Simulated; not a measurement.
## Structures of RbCaH3: which is lowest?

Plane-wave DFT with scalar-relativistic PAW potentials, cutoff 420 eV, Γ-centred meshes chosen by cell and gap, Gaussian smearing with energies taken to zero width. Every cell was relaxed (cell and atoms) in a run of its own, within the symmetry of its start. Functional: PBE.

Relaxed structures (starts from databases or built by putting these elements on another compound's sites):
A. Pm-3m, 5 atoms in the computed cell, a = 4.540 Å; sites (symmetry × multiplicity) Rb m-3m × 1, Ca m-3m × 1, H 4/mm.m × 3; start: database
B. R-3, 10 atoms in the computed cell, a = 6.329 Å, c = 18.282 Å; sites (symmetry × multiplicity) Rb 3. × 6, Ca 3. × 6, H 1 × 18; start: built

Question: Rank them by energy. Could pressure change the order?

Answer:
| structure | group | E − E(lowest) (meV/atom) | V (Å³/atom) | gap on mesh (eV) |
| --- | --- | --- | --- | --- |
| A | Pm-3m | 0.0 | 18.72 | 3.28 |
| B | R-3 | 36 | 21.14 | 3.49 |

A is lowest, 36 meV/atom under B. The lowest is also the densest of these, so pressure wouldn't bring one of the others in at first order. Other structures may lie lower than all of these, and vibrations aren't counted.

Of two timed runs behind this (PBE cell relaxation; inputs of 5 to 10 atoms), the shorter took 3.4 s of wall time and the longer 86 s, on 1 to 2 threads of Arm Neoverse V2 or Intel Xeon Platinum 8259CL (Skylake/Cascade Lake). The hosts were shared, and the program was a development build.
